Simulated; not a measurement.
Take a crystal in which Ga has been replaced by Al on all its sites, with the cell rescaled by a rough guess (in some cases also distorted within its space group) and nothing relaxed:

```
Al Se
1.0
     4.32552    0.00000    0.00000
     0.00000    4.32552    0.00000
     0.00000    0.00000    4.32552
Al Se
3 1
Direct
  0.00000 0.50000 0.50000
  0.50000 0.00000 0.50000
  0.50000 0.50000 0.00000
  0.00000 0.00000 0.00000
```

The calculation used DFT PBEsol, scalar-relativistic, plane waves, PAW.

Settings: cutoff 420 eV, Γ-centred mesh 10×10×10 on the computed 4-atom cell, Gaussian smearing of 0.10 eV; no spin polarisation.

Task: What pressure does the cell carry?

Result: The pressure is -4.4 GPa (positive in compression), so the cell would contract.

Task: Is it a metal on this mesh?

Result: Yes, a band crosses the Fermi level.

Task: What is its energy against the elements in their standard states?

Result: +0.159 eV/atom at this unrelaxed geometry, with the elements in the same functional.

Spin polarisation was left out, and a magnetic state may lie lower.

Run times: 3 timed runs behind this took 0.42 to 6.6 s of wall time each, on 1 to 4 threads (processor not recorded). For example: PBEsol single point, 5.1 s on one thread. The program was a development build.
